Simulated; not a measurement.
Cell and atoms are relaxed with the symmetry kept. Start:

Space group R-3m:H (No. 166). a = 4.129 Å, b = 4.129 Å, c = 22.090 Å, α = 90.00°, β = 90.00°, γ = 120.00°
```csv
atom,site,symmetry,x,y,z
K,3b,-3m,0.3333,0.6667,0.1667
Bi,3a,-3m,0.0000,0.0000,0.0000
S,6c,3m,0.6667,0.3333,0.0711
```

Method: DFT PBE, scalar-relativistic, plane waves, PAW.

Plane waves to 420 eV, a k mesh through Γ of 9×9×9 on the computed 4-atom cell and Gaussian smearing (0.02 eV); no spin polarisation.

What does it relax to?

The volume rises by 0.69 Å³/atom to 27.87 Å³/atom, and the energy falls by 2.3 meV/atom. Final structure:
```yaml
crystal:
  lattice:
    - [2.07895, 1.20028, 7.44584]
    - [-2.07895, 1.20028, 7.44584]
    - [0.00000, -2.40056, 7.44584]
  atoms:
    - { symbol: K, position: [0.50000, 0.50000, 0.50000] }
    - { symbol: Bi, position: [0.00000, 0.00000, 0.00000] }
    - { symbol: S, position: [0.73721, 0.73721, 0.73721] }
    - { symbol: S, position: [0.26279, 0.26279, 0.26279] }
```

Spin–orbit coupling is left out, which can shift energies with elements as heavy as these.

A run of the PBE cell relaxation behind this (4 atoms in its input) took 28 s of wall time on 2 threads of Arm Neoverse V1. Launch command: `dft run input.yaml --threads 2 --pin off --max-ram 5120MiB --backend cpu --events-out ev --progress --plain --runs-dir out`. The host was shared, and the program was a development build.
